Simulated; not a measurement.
## Ag₃AuS₂: a ladder of calculations

Cell of run 1: an entry of the Crystallography Open Database (COD), ions relaxed with PBE at fixed cell.

Space group P4_132 (No. 213); a = 9.7200 Å.

```csv
site,Wyckoff,site symmetry,x,y,z
Ag,24e,1,0.3832,0.0007,0.2512
S25,8c,.3.,0.2672,0.2672,0.2672
S33,8c,.3.,0.9860,0.9860,0.9860
Au,8c,.3.,0.1267,0.1267,0.1267
```

One atom of each set is listed.

All runs are DFT with the program (plane waves and PAW, scalar-relativistic unless spin–orbit coupling is named, Γ-centred meshes, Fermi–Dirac smearing where given) in this cell.

Run 1: PBE, atoms relaxed; 420 eV, 4×4×4 k-points, smearing 0.05 eV.
Run 2: r2SCAN, at the relaxed atoms; 500 eV, 4×4×4 k-points, smearing 0.05 eV.
Run 3: PBE, gradients read without the response of the cores, at the relaxed atoms; 420 eV, 4×4×4 k-points, smearing 0.05 eV.
Run 4: PBE, at the relaxed atoms; 350 eV, 4×4×4 k-points, smearing 0.05 eV; this cutoff lies below the one recommended for these PAW files.

```tsv
run	S25 V_zz (η)	S33 V_zz (η)	Au V_zz (η)
1	1.89 (0.00)	1.77 (0.00)	-33.6 (0.00)
2	2.85 (0.00)	2.74 (0.00)	-42.0 (0.00)
3	1.87 (0.00)	1.76 (0.00)	-36.7 (0.00)
4	?	?	?
```

V_zz in 10²¹ V/m²; 3 of the 4 sets of like atoms are followed.

Problem. Estimate the row of run 4.

Solution. S25: 1.89 (0.00); S33: 1.78 (0.00); Au: -33.6 (0.00). It lies nearest to run 1, from whose tensors on these sites it differs by 0.07 at most (largest principal value of the difference, on Au). Taken one at a time, the functional (r2SCAN with its higher cutoff) moves the tensors on these sites by up to 8.45 (largest principal value of the change, on Au), the response of the cores by 3.10 (Au), the cutoff by 0.07 (Au).

Leaving out spin–orbit coupling shifts gradients on Au by a few per cent in wide-gap crystals, and can shift them far more where the calculated gap is small or absent, as here. With these PAW files V_zz is typically within 2 to 3 % of all-electron values, but misses above 10 % occur on Au. In runs 1, 3, 4 the gap is small for the k-mesh or the smearing, and small gradients can still move by 0.1 × 10²¹ V/m² or more.

Timing: 4 timed runs behind this (inputs of 48 atoms) took 2.2 to 16 min of wall time each, on 4 threads of Intel Xeon at 2.7 GHz. Launch command: `dft run input.yaml --threads 4 --pin off --max-ram 8192MiB --backend cpu --events-out ev --progress --plain --runs-dir out`. The hosts were shared with other jobs. The program was a development build.
